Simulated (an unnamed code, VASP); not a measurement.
## BP: VASP beside the unnamed code

```
CELL_PARAMETERS angstrom
0.00000 2.21542 2.29469
2.29469 0.00000 2.29469
2.29469 2.21542 0.00000
ATOMIC_POSITIONS crystal
B 0.02844 0.97156 0.97156
P 0.74008 0.75992 0.75992
```

Change from the starting cell: mode 4 frozen in at -0.129 Å, strain +e along z and -e/2 along x and y -0.0233.

Alike in both runs: task single point; functional r2SCAN; k mesh 10 × 10 × 10; occupations gaussian, width 0.05 eV; no spin polarisation.

|  | VASP | unnamed code |
| --- | --- | --- |
| version | VASP 6.6.1 | unnamed code |
| potentials or method | VASP PAW PBE potentials, release 64 (B, P) | scalar-relativistic, plane waves, PAW |
| plane-wave cutoff (eV) | 520 | 520 |
| valence electrons in the cell | 8 | 8 |

|  | VASP | unnamed code | unnamed code less VASP |
| --- | --- | --- | --- |
| gap on the k mesh at the Fermi level (eV) | none | none | - |
| pressure (GPa) | 2.4 | 2.9 | +0.51 |
| largest component of the traceless stress (GPa) | 8.30 | 8.47 | +0.167 |
| rms of the force components (eV/Å) | 1.896 | 1.899 | +0.0023 |

Atom by atom the forces differ by 0.002 eV/Å (rms over components). A gap of «none» marks a metal or a gap that the smearing closes. With one functional, cell and mesh, what is left measures potentials, basis and numerics.

Caveats: the PAW data sets were made with another functional, which shifts forces and pressure a little (VASP).

Cost of the runs:

- unnamed code: 6.8 s of wall time on 1 thread of an Intel Xeon 6975P-C (Granite Rapids), started by `dft run input.yaml --threads 1 --pin off --max-ram 2048MiB --backend cpu --events-out ev --progress --plain --runs-dir out`.

Each run was timed once on a shared host, so it is rough. A run may also have computed things that aren't shown. The unnamed code was a development build.
